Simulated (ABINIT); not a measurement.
# ZrS (Fm-3m) in ABINIT: convergence with nband

Aim: find how far nband must go before the results for ZrS settle, at PBEsol. This setting moves, with any that are tied to it; all else stays.

Everything below comes from runs of ABINIT 10.8.3 (patched build). Logs are shortened: lines on timing, memory, paths and dates and some standing lists are left out, and cuts for length are marked. The log counts tension as positive stress, the text compression.

## (1) The structure

It takes space group Fm-3m (No. 225, cubic). The conventional cell has a = 5.250 Å, b = 5.250 Å, c = 5.250 Å, α = 90.00°, β = 90.00°, γ = 90.00°. Zr (site symmetry m-3m) is surrounded by 6 S at 2.62 Å. S (site symmetry m-3m) is surrounded by 6 Zr at 2.62 Å.

## (2) With nband 10

File run.abi:

```
# Pseudopotentials
pp_dirpath "./"
pseudos "Zr.GGA_PBE-JTH.xml, S.GGA_PBE-JTH.xml"

# Structure
acell 3.7123106012 3.7123106012 3.7123106012 Angstrom
rprim
     0.0000000000     0.7071067812     0.7071067812
     0.7071067812     0.0000000000     0.7071067812
     0.7071067812     0.7071067812     0.0000000000
ntypat 2
znucl 40 16
natom 2
typat 1 2
xred
     0.0000000000     0.0000000000     0.0000000000
     0.5000000000     0.5000000000     0.5000000000

# Plane-wave basis
ecut 20.0
pawecutdg 40.0
pawxcdev 0

# k points
kptopt 1
ngkpt 9 9 9
nshiftk 1
shiftk 0.0 0.0 0.0

# Exchange and correlation
ixc -116133

# Bands and occupations
nband 10
occopt 3
tsmear 0.05 eV

# SCF cycle
nstep 100
tolvrs 1.0e-9

# Output
iomode 3
prtwf 0
prtden 0
prteig 0
prtebands 0
enunit 2
```

Potentials or basis: JTH PAW PBE v2.0.

The run is started by

```console
$ abinit run.abi > log 2>&1
```

It took 2.5 min on 1 thread of Arm Neoverse V1, shared host; peak memory 0.11 GiB.

The calculation stopped without meeting its thresholds.

## (3) With nband 11

Edit run.abi of step 2 so:

```diff
@@ -33,3 +33,3 @@
 # Bands and occupations
-nband 10
+nband 11
 occopt 3
```

Potentials or basis: JTH PAW PBE v2.0.

The run is started by

```console
$ abinit run.abi > log 2>&1
```

Wall time 2.6 min (1 thread of Arm Neoverse V1, shared host); peak memory 0.11 GiB.

The run did not converge.

## (4) With nband 12

Edit run.abi of step 3 so:

```diff
@@ -33,3 +33,3 @@
 # Bands and occupations
-nband 11
+nband 12
 occopt 3
```

The run is started by

```console
$ abinit run.abi > log 2>&1
```

It took 19 s on 1 thread of Arm Neoverse V1, shared host; peak memory 0.11 GiB.

It converged, with:

- Free energy: -1576.0467 eV
- Pressure: -6.7 GPa
- Band gap on the k mesh: none (metal or under the smearing width)
- Valence electrons inside the program's atomic spheres: Zr 9.05; S 3.66

## (5) With nband 13

Edit run.abi of step 4 so:

```diff
@@ -33,3 +33,3 @@
 # Bands and occupations
-nband 12
+nband 13
 occopt 3
```

The run is started by

```console
$ abinit run.abi > log 2>&1
```

It took 20 s on 1 thread of Arm Neoverse V1, shared host; peak memory 0.11 GiB.

It converged, with:

```yaml
Free_energy: -1576.0485 eV
Pressure: -6.7 GPa
Band_gap_on_the_k_mesh: none (metal or under the smearing width)
Valence_electrons_inside_the_program's_atomic_spheres: Zr 9.05; S 3.66
```

## (6) With nband 14

Edit run.abi of step 5 so:

```diff
@@ -33,3 +33,3 @@
 # Bands and occupations
-nband 13
+nband 14
 occopt 3
```

Potentials or basis: JTH PAW PBE v2.0.

The run is started by

```console
$ abinit run.abi > log 2>&1
```

Run time: 22 s. Hardware: 1 thread of Arm Neoverse V1, shared host; peak memory 0.11 GiB.

Results (log left out):

| Property | Result |
| --- | --- |
| Free energy | -1576.0485 eV |
| Pressure | -6.7 GPa |
| Band gap on the k mesh | none (metal or under the smearing width) |
| Valence electrons inside the program's atomic spheres | Zr 9.05; S 3.66 |

## (7) With nband 17

Edit run.abi of step 6 so:

```diff
@@ -33,3 +33,3 @@
 # Bands and occupations
-nband 14
+nband 17
 occopt 3
```

The run is started by

```console
$ abinit run.abi > log 2>&1
```

It took 23 s on 1 thread of Arm Neoverse V1, shared host; peak memory 0.11 GiB.

Results (log left out):

```
Free energy                                           : -1576.0485 eV
Pressure                                              : -6.7 GPa
Band gap on the k mesh                                : none (metal or under the smearing width)
Valence electrons inside the program's atomic spheres : Zr 9.05; S 3.66
```

## (8) With nband 23

Edit run.abi of step 7 so:

```diff
@@ -33,3 +33,3 @@
 # Bands and occupations
-nband 17
+nband 23
 occopt 3
```

Potentials or basis: JTH PAW PBE v2.0.

The run is started by

```console
$ abinit run.abi > log 2>&1
```

run.abo:

```text
.Version 10.8.3 of ABINIT
 Symmetries : space group Fm -3 m (#225); Bravais cF (face-center cubic)
================================================================================
 Values of the parameters that define the memory need of the present run
     intxc =       0    ionmov =       0      iscf =      17    lmnmax =      18
     lnmax =       6     mgfft =      30  mpssoang =       3    mqgrid =    3001
     natom =       2  nloc_mem =       2    nspden =       1   nspinor =       1
    nsppol =       1      nsym =      48    n1xccc =       1    ntypat =       2
    occopt =       3   xclevel =       2
       mpw =        1053          nfft =       27000          nkpt =          35
 PAW method is used; the additional fine FFT grid is defined by:
   mgfftf=        40    nfftf =     64000
================================================================================
================================================================================

--------------------------------------------------------------------------------
------------- Echo of variables that govern the present computation ------------
--------------------------------------------------------------------------------
 -outvars: echo values of preprocessed input variables --------
            acell      7.0152503306E+00  7.0152503306E+00  7.0152503306E+00 Bohr
              amu      9.12240000E+01  3.20660000E+01
             ecut      2.00000000E+01 Hartree
           enunit           2
              ixc     -116133
         kptrlatt        9    0    0      0    9    0      0    0    9
          kptrlen      6.31372530E+01
            natom           2
            nband          23
            ngfft          30      30      30
          ngfftdg          40      40      40
             nkpt          35
            nstep         100
             nsym          48
           ntypat           2
           occopt           3
        pawecutdg      4.00000000E+01 Hartree
         pawxcdev           0
           prtden           0
        prtebands           0
           prteig           0
            prtwf           0
            rprim      0.0000000000E+00  7.0710678120E-01  7.0710678120E-01
                       7.0710678120E-01  0.0000000000E+00  7.0710678120E-01
                       7.0710678120E-01  7.0710678120E-01  0.0000000000E+00
          spgroup         225
           tolvrs      1.00000000E-09
           tsmear      1.83746611E-03 Hartree
            typat      1  2
           useylm           1
           xangst      0.0000000000E+00  0.0000000000E+00  0.0000000000E+00
                       2.6250000000E+00  2.6250000000E+00  2.6250000000E+00
            xcart      0.0000000000E+00  0.0000000000E+00  0.0000000000E+00
                       4.9605310806E+00  4.9605310806E+00  4.9605310806E+00
             xred      0.0000000000E+00  0.0000000000E+00  0.0000000000E+00
                       5.0000000000E-01  5.0000000000E-01  5.0000000000E-01
            znucl       40.00000   16.00000

[... 129 lines left out ...]
    1     -0.00000000000000    -0.00000000000000    -0.00000000000000
    2     -0.00000000000000    -0.00000000000000    -0.00000000000000
 frms,max,avg= 0.0000000E+00 0.0000000E+00   0.000E+00  0.000E+00  0.000E+00 h/b

 cartesian forces (eV/Angstrom) at end:
    1     -0.00000000000000    -0.00000000000000    -0.00000000000000
    2     -0.00000000000000    -0.00000000000000    -0.00000000000000
 frms,max,avg= 0.0000000E+00 0.0000000E+00   0.000E+00  0.000E+00  0.000E+00 e/A
 length scales=  7.015250330572  7.015250330572  7.015250330572 bohr
              =  3.712310601200  3.712310601200  3.712310601200 angstroms
 Fermi (or HOMO) energy (hartree) =   0.45143   Average Vxc (hartree)=  -0.42704
 Eigenvalues (hartree) for nkpt=  35  k points:
 kpt#   1, nband= 23, wtk=  0.00137, kpt=  0.0000  0.0000  0.0000 (reduced coord)
  -1.38051   -0.57158   -0.57158   -0.57158   -0.12793    0.32479    0.32479    0.32479
   0.40353    0.40353    0.40353    0.42824    0.42824    0.51903    0.71587    0.90099
   0.90099    0.90099    1.05639    1.05639    1.05639    1.05933    1.05933
      occupation numbers for kpt#   1
   2.00000    2.00000    2.00000    2.00000    2.00000    2.00000    2.00000    2.00000
   2.00000    2.00000    2.00000    1.99999    1.99999    0.00000    0.00000    0.00000
   0.00000    0.00000    0.00000    0.00000    0.00000    0.00000    0.00000
 prteigrs : prtvol=0 or 1, do not print more k-points.

 Fermi (or HOMO) energy (eV) =  12.28406   Average Vxc (eV)= -11.62033
 Eigenvalues (   eV  ) for nkpt=  35  k points:
 kpt#   1, nband= 23, wtk=  0.00137, kpt=  0.0000  0.0000  0.0000 (reduced coord)
 -37.56565  -15.55360  -15.55360  -15.55360   -3.48104    8.83794    8.83794    8.83794
  10.98054   10.98054   10.98054   11.65309   11.65309   14.12342   19.47993   24.51726
  24.51726   24.51726   28.74582   28.74582   28.74582   28.82592   28.82592
 prteigrs : prtvol=0 or 1, do not print more k-points.

--- !EnergyTerms
iteration_state     : {dtset: 1, }
comment             : Components of total free energy in Hartree
kinetic             :  1.66661380644894E+01
hartree             :  8.47669995919806E+00
xc                  : -1.04094903848511E+01
Ewald energy        : -4.95005823371954E+01
psp_core            :  1.38869258149698E+00
local_psp           : -3.75146570452300E+01
PAW spherical_terms :  1.29749227815150E+01
internal            : -5.79182763805771E+01
'-kT*entropy'       : -4.37635656452651E-04
total_energy        : -5.79187140162335E+01
total_energy_eV     : -1.57604849796624E+03
...

--- !EnergyTermsDC
iteration_state     : {dtset: 1, }
comment             : '"Double-counting" decomposition of free energy'
band_energy         : -4.13659882162343E+00
Ewald energy        : -4.95005823371954E+01
psp_core            :  1.38869258149698E+00
xc_dc               : -7.40254981728730E+00
PAW spherical_terms :  1.73276285382435E+00
internal            : -5.79182755407848E+01
'-kT*entropy'       : -4.37635656452651E-04
total_energy_dc     : -5.79187131764413E+01
total_energy_dc_eV  : -1.57604847511433E+03
...

--- !EnergyTermsWithPAWCore
iteration_state     : {dtset: 1, }
comment             : 'Components of total free energy, including PAW core contributions'
Total energy        : -3.99545216134023E+03
Total energy DC     : -3.99545216050044E+03
Total energy (eV)   : -1.08721791989569E+05
Total energy DC (eV): -1.08721791966717E+05
...

 Cartesian components of stress tensor (hartree/bohr^3)
  sigma(1 1)=  2.26394845E-04  sigma(3 2)=  0.00000000E+00
  sigma(2 2)=  2.26394845E-04  sigma(3 1)=  0.00000000E+00
  sigma(3 3)=  2.26394845E-04  sigma(2 1)=  0.00000000E+00

-Cartesian components of stress tensor (GPa)         [Pressure= -6.6608E+00 GPa]
- sigma(1 1)=  6.66076630E+00  sigma(3 2)=  0.00000000E+00
- sigma(2 2)=  6.66076630E+00  sigma(3 1)=  0.00000000E+00
- sigma(3 3)=  6.66076630E+00  sigma(2 1)=  0.00000000E+00

== END DATASET(S) ==============================================================
================================================================================

 -outvars: echo values of variables after computation  --------
            acell      7.0152503306E+00  7.0152503306E+00  7.0152503306E+00 Bohr
           etotal     -5.7918713176E+01
            fcart     -0.0000000000E+00 -0.0000000000E+00 -0.0000000000E+00
                      -0.0000000000E+00 -0.0000000000E+00 -0.0000000000E+00
            rprim      0.0000000000E+00  7.0710678120E-01  7.0710678120E-01
                       7.0710678120E-01  0.0000000000E+00  7.0710678120E-01
                       7.0710678120E-01  7.0710678120E-01  0.0000000000E+00
           strten      2.2639484507E-04  2.2639484507E-04  2.2639484507E-04
                       0.0000000000E+00  0.0000000000E+00  0.0000000000E+00
           xangst      0.0000000000E+00  0.0000000000E+00  0.0000000000E+00
                       2.6250000000E+00  2.6250000000E+00  2.6250000000E+00
             xred      0.0000000000E+00  0.0000000000E+00  0.0000000000E+00
                       5.0000000000E-01  5.0000000000E-01  5.0000000000E-01
 Calculation completed.
```

Wall time 30 s (1 thread of Arm Neoverse V1, shared host); peak memory 0.12 GiB.

Results:

* Free energy: -1576.0485 eV
* Pressure: -6.7 GPa
* Band gap on the k mesh: none (metal or under the smearing width)
* Valence electrons inside the program's atomic spheres: Zr 9.05; S 3.66

## (9) Result

| nband | energy less the tightest run, at zero smearing (meV/atom) | SCF cycles | CPU time (s) | peak memory (GiB) |
| --- | --- | --- | --- | --- |
| 10 | not converged | - | - | - |
| 11 | not converged | - | - | - |
| 12 | 0.84 | 9 | 18 | 0.11 |
| 13 | 0.00 | 9 | 20 | 0.11 |
| 14 | 0.00 | 10 | 22 | 0.11 |
| 17 | 0.00 | 9 | 23 | 0.11 |
| 23 | 0.00 | 9 | 30 | 0.12 |

Against the tightest run, the energy stays within 1 meV/atom from 12 on. The tightest run that finished is the yardstick and may itself not be fully converged.

Caveats: the PAW data sets were made with another functional, which shifts forces and pressure a little.
